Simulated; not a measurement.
Crystal: Ti3Nb.

```
Nb Ti
1.0
    -1.97757    1.97757    4.49151
     1.97757   -1.97757    4.49151
     1.97757    1.97757   -4.49151
Nb Ti
1 3
Direct
  0.00000 0.00000 0.00000
  0.50000 0.50000 0.00000
  0.25000 0.75000 0.50000
  0.75000 0.25000 0.50000
```

The cell comes from a database or a generator and needn't be the stable form of this composition.

```yaml
Program: an electronic-structure code
Task: relaxation of cell and atoms
Functional: LDA
Potentials_or_basis: built-in PAW
Cutoff: "420 eV (not typed: the program's choice for these potentials)"
k_mesh: 9 × 9 × 9
Occupations: fermi-dirac, width 0.05 eV
Spin: no spin polarisation
```

At the start: volume 17.57 Å³/atom.

Question: How do energy, volume and symmetry change on relaxing?

Answer: It ends after 7 steps and the volume is 16.27 Å³/atom (-7.4 %); space group I4/mmm (No. 139, to 0.05 Å).

The path:
```csv
step,energy change (eV),largest force (eV/Å),volume (Å³)
1,0.0000,0.0000,70.26
2,-0.0723,0.0000,61.81
3,-0.1556,0.0000,65.49
4,-0.1573,0.0000,65.19
5,-0.1587,0.0000,65.09
6,-0.1588,0.0000,65.07
7,-0.1582,0.0000,65.07
```

Final structure:
```cif
data_structure
_symmetry_space_group_name_H-M 'P 1'
_symmetry_Int_Tables_number 1
_cell_length_a 5.1920
_cell_length_b 5.1920
_cell_length_c 5.1920
_cell_angle_alpha 136.672
_cell_angle_beta 136.672
_cell_angle_gamma 62.944
_cell_volume 65.07
loop_
_atom_site_label
_atom_site_type_symbol
_atom_site_fract_x
_atom_site_fract_y
_atom_site_fract_z
_atom_site_occupancy
Nb1 Nb 0.00000 0.00000 0.00000 1
Ti1 Ti 0.50000 0.50000 0.00000 1
Ti2 Ti 0.25000 0.75000 0.50000 1
Ti3 Ti 0.75000 0.25000 0.50000 1
```

Caveat: the plane-wave basis is chosen anew once the cell has moved, so the energies of steps on either side of that aren't comparable; the PAW data sets come from PBE, with cores solved anew for the run's functional, which leaves a small shift of forces and pressure.

Run time: the LDA cell relaxation behind this (4 atoms in its input) took 34 s of wall time on 2 threads of Intel Xeon Platinum 8259CL (Skylake/Cascade Lake), with a peak memory of 0.52 GiB. The command was `dft run input.yaml --threads 2 --pin off --max-ram 5632MiB --backend cpu --events-out ev --progress --plain --runs-dir out`. The host was shared, and the program was a development build.
